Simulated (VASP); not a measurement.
Here is a VASP 6.6.1 calculation.

The input INCAR:

```
  PREC = Accurate
  ENCUT = 520
  EDIFF = 1E-8
  ISMEAR = -1
  SIGMA = 0.02
  LREAL = Auto
  LASPH = T
  NELM = 100
  ALGO = Fast
  ISIF = 2
  LWAVE = F
  LCHARG = F
  GGA = PE
  LEFG = T
  NBANDS = 114
```

KPOINTS

```
Automatic mesh
0
Gamma
  5 3 4
```

POSCAR

```
ZrO2
1.0
    5.0981299200      0.0000000000      0.0000000000
    0.0000000000     10.0930904100      0.0000000000
    0.0000000000      0.0000000000      5.2714405000
Zr O
8 16
Direct
    0.7530500100      0.3844508400      0.9658994200
    0.2469499900      0.8844508400      0.5341005800
    0.7469499900      0.6155491600      0.4658994200
    0.2530500100      0.1155491600      0.0341005800
    0.2469499900      0.6155491600      0.0341005800
    0.7530500100      0.1155491600      0.4658994200
    0.2530500100      0.3844508400      0.5341005800
    0.7469499900      0.8844508400      0.9658994200
    0.6278094600      0.2899204900      0.6252885300
    0.3721905400      0.7899204900      0.8747114700
    0.8721905400      0.7100795100      0.1252885300
    0.1278094600      0.2100795100      0.3747114700
    0.3721905400      0.7100795100      0.3747114700
    0.6278094600      0.2100795100      0.1252885300
    0.1278094600      0.2899204900      0.8747114700
    0.8721905400      0.7899204900      0.6252885300
    0.9974583500      0.4775920500      0.2612284500
    0.0025416500      0.9775920500      0.2387715500
    0.5025416500      0.5224079500      0.7612284500
    0.4974583500      0.0224079500      0.7387715500
    0.0025416500      0.5224079500      0.7387715500
    0.9974583500      0.0224079500      0.7612284500
    0.4974583500      0.4775920500      0.2387715500
    0.5025416500      0.9775920500      0.2612284500
```

Potentials or basis: VASP PAW PBE potentials, release 64 (Zr_sv, O).

Launch:

```bash
$ cat potpaw_PBE.64/Zr_sv/POTCAR potpaw_PBE.64/O/POTCAR > POTCAR
$ mpirun -np 1 vasp_std > vasp.out
```

Problem. What does it give for the band gap on the k mesh?

Solution. 3.77 eV, indirect (least direct gap 3.88 eV).

Problem. Predict the largest force.

Solution. 0.027 eV/Å.

Problem. Predict the pressure.

Solution. 3.9 GPa.

Electric field gradients, principal values (V/Å²):
```tsv
atom	Vxx	Vyy	Vzz
1 Zr	-21.521	-28.848	50.369
2 Zr	-21.521	-28.848	50.369
3 Zr	-21.521	-28.848	50.369
4 Zr	-21.521	-28.848	50.369
5 Zr	-21.521	-28.848	50.369
6 Zr	-21.521	-28.848	50.369
7 Zr	-21.521	-28.848	50.369
8 Zr	-21.521	-28.848	50.369
9 O	4.139	20.036	-24.174
10 O	4.139	20.036	-24.174
11 O	4.139	20.036	-24.174
12 O	4.139	20.036	-24.174
13 O	4.139	20.036	-24.174
14 O	4.139	20.036	-24.174
15 O	4.139	20.036	-24.174
16 O	4.139	20.036	-24.174
17 O	0.777	12.254	-13.030
18 O	0.777	12.254	-13.030
19 O	0.777	12.254	-13.030
20 O	0.777	12.254	-13.030
21 O	0.777	12.254	-13.030
22 O	0.777	12.254	-13.030
23 O	0.777	12.254	-13.030
24 O	0.777	12.254	-13.030
```

Caveat: an odd mesh through Γ misses points on the zone boundary, where band edges often lie.

Cost: the VASP run behind this (24 atoms in its input) needed 36 min on one MPI rank of Intel Xeon Platinum 8259CL (Skylake/Cascade Lake). The host was shared, so the time is rough.
